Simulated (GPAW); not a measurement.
# Ge (Fd-3m) in GPAW: settings compared

One crystal, Ge, is run at these levels: SCAN+D4, BLYP+D4, OLYP; tasks: equation of state.

All numbers are computed with GPAW 26.7.0; they aren't measurements. Logs are shortened: lines on timing, memory, paths and dates and some standing lists are left out, and cuts for length are marked. The log counts tension as positive stress, the text compression.

**Measured values to compare with.**

“Sub-monolayer structures of Ag overlayers on Ge(111): experimental observations and first-principles study”, 2019, arxiv:1908.00180 quotes, for a bulk crystal of Ge: bulk modulus 75.8 GPa.

The results are compared with them further down.

**1. Starting point**

The structure is cubic, space group Fd-3m (No. 227). Conventional cell: a = 5.658 Å, b = 5.658 Å, c = 5.658 Å, α = 90.00°, β = 90.00°, γ = 90.00°. Around Ge (site symmetry -43m) lie 4 Ge at 2.45 Å.

**2. Equation of state, SCAN+D4**

File run.py:

```python
import spglib
from ase import Atoms
from ase.calculators.mixing import SumCalculator
from ase.eos import EquationOfState
from ase.io import Trajectory, read
from ase.units import GPa
from dftd4.ase import DFTD4
from gpaw import GPAW, PW

atoms = read('Ge.cif')
cell, positions, numbers = spglib.find_primitive(
    (atoms.cell[:], atoms.get_scaled_positions(), atoms.numbers), symprec=1e-4)
atoms = Atoms(numbers, cell=cell, scaled_positions=positions, pbc=True)

traj = Trajectory('eos.traj', 'w')
volumes, energies = [], []
for x in [0.94, 0.96, 0.98, 1.0, 1.02, 1.04, 1.06]:
    a = atoms.copy()
    a.set_cell(atoms.cell * x**(1 / 3), scale_atoms=True)
    calc = GPAW(mode=PW(600),
                xc='MGGA_X_SCAN+MGGA_C_SCAN',
                kpts={'size': (8, 8, 8), 'gamma': True},
                occupations={'name': 'fermi-dirac', 'width': 0.05},
                nbands=11,
                convergence={'density': 1e-05, 'energy': 1e-05},
                maxiter=150,
                txt=f'eos-{x:.2f}.txt')
    a.calc = SumCalculator([calc, DFTD4(method='scan')])
    energies.append(a.get_potential_energy())
    volumes.append(a.get_volume())
    p = -a.get_stress()[:3].mean() / GPa
    calc.write(f'eos-{x:.2f}.gpw')
    traj.write(a)
    print(f'{x:.2f} {volumes[-1]:10.4f} A^3 {energies[-1]:14.6f} eV {p:9.3f} GPa', flush=True)

v0, e0, B = EquationOfState(volumes, energies, eos='birchmurnaghan').fit()
print(f'V0 = {v0:.4f} A^3, E0 = {e0:.6f} eV, B0 = {B / GPa:.2f} GPa')
```

File Ge.cif:

```cif
data_Ge
_cell_length_a 5.65782000
_cell_length_b 5.65782000
_cell_length_c 5.65782000
_cell_angle_alpha 90.00000000
_cell_angle_beta 90.00000000
_cell_angle_gamma 90.00000000
_space_group_name_H-M_alt 'Fd-3m'
_space_group_name_Hall 'F 4d 2 3 -1d'
_space_group_IT_number 227
loop_
_space_group_symop_operation_xyz
'x,y,z'
'-y+1/4,x+1/4,z+1/4'
'-x,-y+1/2,z+1/2'
'y+3/4,-x+1/4,z+3/4'
'x,-y,-z'
'-y+1/4,-x+3/4,-z+3/4'
'-x,y+1/2,-z+1/2'
'y+3/4,x+3/4,-z+1/4'
'z,x,y'
'z+1/4,-y+1/4,x+1/4'
'z+1/2,-x,-y+1/2'
'z+3/4,y+3/4,-x+1/4'
'-z,x,-y'
'-z+3/4,-y+1/4,-x+3/4'
'-z+1/2,-x,y+1/2'
'-z+1/4,y+3/4,x+3/4'
'y,z,x'
'x+1/4,z+1/4,-y+1/4'
'-y+1/2,z+1/2,-x'
'-x+1/4,z+3/4,y+3/4'
'-y,-z,x'
'-x+3/4,-z+3/4,-y+1/4'
'y+1/2,-z+1/2,-x'
'x+3/4,-z+1/4,y+3/4'
'-x+1/4,-y+1/4,-z+1/4'
'y,-x,-z'
'x+1/4,y+3/4,-z+3/4'
'-y+1/2,x,-z+1/2'
'-x+1/4,y+1/4,z+1/4'
'y,x+1/2,z+1/2'
'x+1/4,-y+3/4,z+3/4'
'-y+1/2,-x+1/2,z'
'-z+1/4,-x+1/4,-y+1/4'
'-z,y,-x'
'-z+3/4,x+1/4,y+3/4'
'-z+1/2,-y+1/2,x'
'z+1/4,-x+1/4,y+1/4'
'z+1/2,y,x+1/2'
'z+3/4,x+1/4,-y+3/4'
'z,-y+1/2,-x+1/2'
'-y+1/4,-z+1/4,-x+1/4'
[... 89 lines left out ...]
'-z+1/4,x+1/4,y+1/4'
'-z,-y+1/2,x+1/2'
'z+3/4,-x+1/4,y+3/4'
'z,y,x'
'z+1/4,x+1/4,-y+1/4'
'z+1/2,-y+1/2,-x'
'-y+3/4,-z+1/4,-x+3/4'
'-x+1/2,-z,y+1/2'
'y+1/4,-z+3/4,x+3/4'
'x+1/2,-z+1/2,-y'
'y+3/4,z+1/4,-x+3/4'
'x,z+1/2,y+1/2'
'-y+1/4,z+3/4,x+3/4'
'-x,z,-y'
'x+1/2,y+1/2,z'
'-y+3/4,x+3/4,z+1/4'
'-x+1/2,-y,z+1/2'
'y+1/4,-x+3/4,z+3/4'
'x+1/2,-y+1/2,-z'
'-y+3/4,-x+1/4,-z+3/4'
'-x+1/2,y,-z+1/2'
'y+1/4,x+1/4,-z+1/4'
'z+1/2,x+1/2,y'
'z+3/4,-y+3/4,x+1/4'
'z,-x+1/2,-y+1/2'
'z+1/4,y+1/4,-x+1/4'
'-z+1/2,x+1/2,-y'
'-z+1/4,-y+3/4,-x+3/4'
'-z,-x+1/2,y+1/2'
'-z+3/4,y+1/4,x+3/4'
'y+1/2,z+1/2,x'
'x+3/4,z+3/4,-y+1/4'
'-y,z,-x'
'-x+3/4,z+1/4,y+3/4'
'-y+1/2,-z+1/2,x'
'-x+1/4,-z+1/4,-y+1/4'
'y,-z,-x'
'x+1/4,-z+3/4,y+3/4'
'-x+3/4,-y+3/4,-z+1/4'
'y+1/2,-x+1/2,-z'
'x+3/4,y+1/4,-z+3/4'
'-y,x+1/2,-z+1/2'
'-x+3/4,y+3/4,z+1/4'
'y+1/2,x,z+1/2'
'x+3/4,-y+1/4,z+3/4'
'-y,-x,z'
'-z+3/4,-x+3/4,-y+1/4'
'-z+1/2,y+1/2,-x'
'-z+1/4,x+3/4,y+3/4'
'-z,-y,x'
'z+3/4,-x+3/4,y+1/4'
'z,y+1/2,x+1/2'
'z+1/4,x+3/4,-y+3/4'
'z+1/2,-y,-x+1/2'
'-y+3/4,-z+3/4,-x+1/4'
'-x+1/2,-z+1/2,y'
'y+1/4,-z+1/4,x+1/4'
'x+1/2,-z,-y+1/2'
'y+3/4,z+3/4,-x+1/4'
'x,z,y'
'-y+1/4,z+1/4,x+1/4'
'-x,z+1/2,-y+1/2'
loop_
_atom_site_label
_atom_site_type_symbol
_atom_site_symmetry_multiplicity
_atom_site_Wyckoff_symbol
_atom_site_fract_x
_atom_site_fract_y
_atom_site_fract_z
_atom_site_occupancy
Ge1 Ge 8 a 0.2500000000 0.2500000000 0.2500000000 1
```

Potentials or basis: GPAW PAW data sets (gpaw-data 1.2.1), pw.

On the command line:

```bash
OMP_NUM_THREADS=1 python run.py
```

The log of the run:

```text
__  _  _
 | _ |_)|_||  |
 |__||  | ||/\| - 26.7.0

Input parameters:
  mode=PW(ecut=600.0),
  convergence={'density': 1e-05, 'energy': 1e-05},
  kpts=MonkhorstPack(size=(8, 8, 8), gamma=True),
  maxiter=150,
  nbands=11,
  occupations=Occupations(name='fermi-dirac', width=0.05),
  xc=XC(name='MGGA_X_SCAN+MGGA_C_SCAN')

Diagonalizing LCAO Hamiltonian
Converting LCAO to pw mode

           Ge

       Ge

Atoms  # Å, Bohr magnetons
|   | symbol |        x |        y |        z |    initial magnetic moments |
|---|--------|----------|----------|----------|-----------------------------|
| 0 |     Ge | 1.385580 | 1.385580 | 1.385580 | ( 0.0000,  0.0000,  0.0000) |
| 1 |     Ge | 0.000000 | 0.000000 | 0.000000 | ( 0.0000,  0.0000,  0.0000) |

Unit cell  # Å
| periodic |        x |        y |        z |  lengths |    angles |
|----------|----------|----------|----------|----------|-----------|
|      yes | 0.000000 | 2.771161 | 2.771161 | 3.919013 | 60.000000 |
|      yes | 2.771161 | 0.000000 | 2.771161 | 3.919013 | 60.000000 |
|      yes | 2.771161 | 2.771161 | 0.000000 | 3.919013 | 60.000000 |

Number of symmetries: 24
Symmetry operations  # r_c * U_cc + t_c -> r_c
|    | kind |            matrix            |
|----|------|------------------------------|
|  0 |  E   |  1, 0, 0,  0, 1, 0,  0, 0, 1 |
|  1 |  σ   |  1, 0, 0,  0, 0, 1,  0, 1, 0 |
|  2 |  σ   |  1, 0,-1,  0, 1,-1,  0, 0,-1 |
|  3 |  C3  |  1, 0,-1,  0, 0,-1,  0, 1,-1 |
|  4 |  C3  |  1,-1, 0,  0,-1, 1,  0,-1, 0 |
|  5 |  σ   |  1,-1, 0,  0,-1, 0,  0,-1, 1 |
|  6 |  σ   |  0, 1, 0,  1, 0, 0,  0, 0, 1 |
|  7 |  C3  |  0, 1, 0,  0, 0, 1,  1, 0, 0 |
|  8 |  C2  |  0, 1,-1,  1, 0,-1,  0, 0,-1 |
|  9 |  S4  |  0, 1,-1,  0, 0,-1,  1, 0,-1 |
| 10 |  C3  |  0, 0, 1,  1, 0, 0,  0, 1, 0 |
| 11 |  σ   |  0, 0, 1,  0, 1, 0,  1, 0, 0 |
| 12 |  S4  |  0, 0,-1,  1, 0,-1,  0, 1,-1 |
| 13 |  C3  |  0, 0,-1,  0, 1,-1,  1, 0,-1 |
| 14 |  S4  |  0,-1, 1,  1,-1, 0,  0,-1, 0 |
| 15 |  C2  |  0,-1, 1,  0,-1, 0,  1,-1, 0 |
| 16 |  C3  |  0,-1, 0,  1,-1, 0,  0,-1, 1 |
| 17 |  S4  |  0,-1, 0,  0,-1, 1,  1,-1, 0 |
| 18 |  S4  | -1, 1, 0, -1, 0, 1, -1, 0, 0 |
| 19 |  C3  | -1, 1, 0, -1, 0, 0, -1, 0, 1 |
| 20 |  C3  | -1, 0, 1, -1, 1, 0, -1, 0, 0 |
| 21 |  S4  | -1, 0, 1, -1, 0, 0, -1, 1, 0 |
| 22 |  σ   | -1, 0, 0, -1, 1, 0, -1, 0, 1 |
| 23 |  C2  | -1, 0, 0, -1, 0, 1, -1, 1, 0 |

BZ-sampling:
  Number of BZ points: 512
  Number of IBZ points: 29

  Monkhorst-Pack size: [8, 8, 8]
  Monkhorst-Pack shift: [0.0625, 0.0625, 0.0625]

K-points  # in reciprocal-cell coordinates
|     |                                coordinates |     weight |
|-----|--------------------------------------------|------------|
|   0 | (  0.00000000,   0.00000000,   0.00000000) | 0.00195312 |
|   1 | (  0.12500000,   0.12500000,   0.00000000) | 0.01171875 |
|   2 | (  0.12500000,   0.12500000,   0.12500000) | 0.01562500 |
|   3 | (  0.25000000,   0.12500000,   0.12500000) | 0.02343750 |
|   4 | (  0.25000000,   0.25000000,   0.00000000) | 0.01171875 |
|   5 | (  0.25000000,   0.25000000,   0.12500000) | 0.04687500 |
|   6 | (  0.25000000,   0.25000000,   0.25000000) | 0.01562500 |
|   7 | (  0.37500000,   0.25000000,  -0.37500000) | 0.04687500 |
|   8 | (  0.37500000,   0.25000000,   0.12500000) | 0.04687500 |
|   9 | (  0.37500000,   0.25000000,   0.25000000) | 0.04687500 |
| ... |                                            |            |
|  28 | (  0.50000000,   0.50000000,   0.50000000) | 0.00781250 |

Plane wave coefficients: 1433
Cutoff: 600.0 eV

Spin-components: 1 (collinear spins)
Bands:           11
Projectors:      10
Spin-degeneracy: 2
Datatype:        complex128

Parallelization:
  kpt:    1
  domain: 1
  band:   1

Density:
  Valence electrons: 8.0
  Components: 1
  Grid points: [24 24 24]
  Charge: 0.0  # |e|

Potential:
  Grid points: [24 24 24]

species:
  Ge:
    name:    Germanium
    Z:       32.0
    valence: 4
    core:    28
    charge:  0.0  # [|e|]
    compensation charges:
      type: gauss
      rc: 0.32  # [Å]
      lmax: 2
    cutoffs:
      filter: 1.77  # [Å]
      core: 3.42  # [Å]
    projectors
    | kind |    occ | energy [eV] | rcut [Å] |
    |------|--------|-------------|----------|
    |   4s |  2.000 |     -11.726 |    1.005 |
    |   4p |  2.000 |      -3.896 |    1.005 |
    |    s |        |      15.485 |    1.005 |
    |    p |        |      23.315 |    1.005 |
    |    d |        |       0.000 |    1.005 |

    Using partial waves for Ge as LCAO basis

Reference energy: -114195.275705  # eV

eigensolver:
  PPCG
  Converge bands: occupied
  niter=2

density mixing:
  MSR1-Mixer
  Pratt-step length: 0.05
  Maximum mixing coefficient: 0.75
  Old densities: 10
  SVD Regularization: 0.005
  Good broyden scale: 1.0
  Trust region scale: 1.0
  Backstep threshold: 4.0
  History deletion threshold: 6.0
  Fourier metric: weight=20.0, sigma=0.015

occupation numbers:
  Fermi-Dirac:
    width: 0.0500  # eV

poisson solver:
  ecut: 4800.0  # eV

xc functional:
  name: MGGA_X_SCAN+MGGA_C_SCAN with 2 nearest neighbor stencil

convergence criteria:
- Maximum integral of absolute [dens]ity change: 1e-05 electrons / valence electron
- Maximum [total energy] change in last 3 cyles: 1e-05 eV / valence electron
- Maximum integral of absolute [eigenst]ate change: 4e-08 eV^2 / valence electron
maximum number of iterations: 150

SCF iterations
|iter     | |      energy | eigst |  dens |
|---------|-|-------------|-------|-------|
|iter:   1| |  -36.121806 | -0.39 |       |
|iter:   2| |  -35.440718 | -1.92 | -0.91 |
|iter:   3| |  -35.374972 | -2.04 | -0.94 |
|iter:   4| |  -35.427874 | -2.32 | -1.33 |
|iter:   5| |  -35.439397 | -2.88 | -1.66 |
|iter:   6| |  -35.439593 | -4.56 | -2.31 |
|iter:   7| |  -35.439594 | -5.91 | -3.29 |
|iter:   8| |  -35.439594c| -7.09 | -3.95 |
|iter:   9| |  -35.439594c| -8.25c| -4.44 |
|iter:  10| |  -35.439594c| -8.25c| -5.14c|

Converged in 10 steps
Energy contributions relative to reference atoms: (reference = -114195.275705)

Energy contributions:
  Kinetic:          37.119248
  Coulomb:         -32.601090
  Zero:              0.001322
  External:          0.000000
  Xc:              -39.959049
  Entropy:          -0.000050
  Spinorbit:         0.000000
  ----------------------------
  Free energy:     -35.439619
  Extrapolated:    -35.439594

dipole moment: (-21.326703, -21.326703, -21.326703)  # |e|*Ang

Fermi level: 6.682
Eigenvalues  # (at kpt = [0.000, 0.000, 0.000])
| band index |      eig [eV] | occ [0-2] |
|------------|---------------|-----------|
|          0 |        -7.315 |     2.000 |
|          1 |         6.429 |     1.987 |
|          2 |         6.429 |     1.987 |
|          3 |         6.429 |     1.987 |
|          4 |         7.254 |     0.000 |
|          5 |         9.146 |     0.000 |
|          6 |         9.146 |     0.000 |
|          7 |         9.146 |     0.000 |
|          8 |        13.516 |     0.000 |
|          9 |        16.465 |     0.000 |
|         10 |        16.465 |     0.000 |

Gap: 0.537 eV
Transition (v -> c):
  (s=0, k=0, n=3, [0.00, 0.00, 0.00]) -> (s=0, k=28, n=4, [0.50, 0.50, 0.50])
Direct/indirect transitions are different
Direct gap: 0.825 eV
Transition at: (s=0, k=0, n=3, [0.00, 0.00, 0.00])

Stress tensor  # eV/Ang^3
|         x |         y |         z |
|-----------|-----------|-----------|
| -0.036046 | -0.000000 |  0.000000 |
| -0.000000 | -0.036046 | -0.000000 |
|  0.000000 | -0.000000 | -0.036046 |

# Writing to eos-0.94.gpw (mode='')
```

It took 3.2 min on 1 thread of Arm Neoverse V2, shared host; peak memory 0.42 GiB.

Results:

```yaml
Equilibrium_volume: "22.59 Å³/atom (rough: see the caveat)"
Bulk_modulus: 75 GPa (rough)
```

Energy against volume, from the lowest point:
```tsv
volume (Å³/atom)	energy (meV/atom)
21.281	20.20
21.733	8.29
22.186	1.67
22.639	0.00
23.092	2.39
23.545	8.50
23.997	17.81
```

Caveat: the PAW data sets were made with another functional, which shifts forces and pressure a little.

**3. Equation of state, BLYP+D4**

Edit run.py of step 2 so:

```diff
@@ -1,3 +1 @@
-import spglib
-from ase import Atoms
 from ase.calculators.mixing import SumCalculator
@@ -7,8 +5,7 @@
 from dftd4.ase import DFTD4
-from gpaw import GPAW, PW
+from gpaw import GPAW, PW, setup_paths
+
+setup_paths.insert(0, '.')
 
 atoms = read('Ge.cif')
-cell, positions, numbers = spglib.find_primitive(
-    (atoms.cell[:], atoms.get_scaled_positions(), atoms.numbers), symprec=1e-4)
-atoms = Atoms(numbers, cell=cell, scaled_positions=positions, pbc=True)
 
@@ -20,3 +17,3 @@
     calc = GPAW(mode=PW(600),
-                xc='MGGA_X_SCAN+MGGA_C_SCAN',
+                xc='BLYP',
                 kpts={'size': (8, 8, 8), 'gamma': True},
@@ -25,5 +22,6 @@
                 convergence={'density': 1e-05, 'energy': 1e-05},
+                eigensolver='davidson',
                 maxiter=150,
                 txt=f'eos-{x:.2f}.txt')
-    a.calc = SumCalculator([calc, DFTD4(method='scan')])
+    a.calc = SumCalculator([calc, DFTD4(method='blyp')])
     energies.append(a.get_potential_energy())
```

File Ge.cif:

```cif
data_Ge
_cell_length_a 4.00068289
_cell_length_b 4.00068289
_cell_length_c 4.00068289
_cell_angle_alpha 60.00000000
_cell_angle_beta 60.00000000
_cell_angle_gamma 60.00000000
_space_group_name_H-M_alt 'P1'
_space_group_name_Hall 'P 1'
_space_group_IT_number 1
loop_
_space_group_symop_operation_xyz
'x,y,z'
loop_
_atom_site_label
_atom_site_type_symbol
_atom_site_symmetry_multiplicity
_atom_site_Wyckoff_symbol
_atom_site_fract_x
_atom_site_fract_y
_atom_site_fract_z
_atom_site_occupancy
Ge1 Ge 1 a 0.7500000000 0.7500000000 0.7500000000 1
Ge2 Ge 1 a 0.5000000000 0.5000000000 0.5000000000 1
```

Potentials or basis: PAW data sets generated in the run's folder for this functional, pw.

On the command line:

```bash
gpaw-setup -f BLYP Ge
OMP_NUM_THREADS=1 python run.py
```

Wall time 47 s (1 thread of Arm Neoverse V2, shared host); peak memory 0.22 GiB.

Results (log left out):

```
Equilibrium volume                      : 23.70 Å³/atom
Bulk modulus                            : 59 GPa
Pressure derivative of the bulk modulus : 4.9
```

Energy against volume, from the lowest point:
| volume (Å³/atom) | energy (meV/atom) |
| --- | --- |
| 21.281 | 55.74 |
| 21.733 | 35.26 |
| 22.186 | 20.00 |
| 22.639 | 9.33 |
| 23.092 | 2.81 |
| 23.545 | 0.00 |
| 23.997 | 0.47 |

(Part 1 of 2 ends here.)
